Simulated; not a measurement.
## YNiC2: single point with PBEsol

YNiC2:

```
Y Ni C
1.0
     3.61052    0.00000    0.00000
     0.00000    2.24280    2.99123
     0.00000   -2.24280    2.99123
Y Ni C
1 1 2
Direct
  0.00000 0.00314 0.00314
  0.50000 0.61343 0.61343
  0.50000 0.15059 0.45584
  0.50000 0.45584 0.15059
```

The cell is a database's computed one.

```yaml
Program: an electronic-structure code
Task: single point
Functional: PBEsol
Potentials_or_basis: built-in PAW
Cutoff: "420 eV (not typed: the program's choice for these potentials)"
k_mesh: 7 × 8 × 8
Occupations: fermi-dirac, width 0.05 eV
Spin: no spin polarisation
```

```json
{
 "Pressure": "-3.6 GPa",
 "Largest force": "0.168 eV/Å",
 "Band gap on the k mesh": "none (metal or under the smearing width)"
}
```

Forces on the atoms (eV/Å):
```
Y    0.000  0.000  0.003
Ni   0.000  0.000  0.058
C    0.000 -0.165 -0.031
C    0.000  0.165 -0.031
```

Stress tensor (GPa, compression positive):
```
-4.15  0.00  0.00
 0.00 -2.37  0.00
 0.00  0.00 -4.24
```

Levels at points of the mesh, in eV from the Fermi level:
```
             k point  band 15  band 16  band 17  band 18  band 19  band 20  band 21  band 22
  (0.00, 0.00, 0.00)    -2.69    -2.35    -2.06    -1.23     0.40     0.43     1.87     3.54
 (0.00, 0.00, -0.50)    -2.93    -2.63    -2.06    -1.58     0.14     1.29     2.48     3.52
(0.00, -0.50, -0.50)    -3.45    -3.21    -2.26    -1.17     1.38     1.68     2.83     3.71
```

Run time: 4.6 s on 2 threads of Arm Neoverse V2, on a shared host, peak memory 0.4 GiB.

Caveat: the PAW data sets come from PBE, with cores solved anew for the run's functional, which leaves a small shift of forces and pressure. Spin polarisation is off, so any magnetic state and its effect on volume and gap are missing.
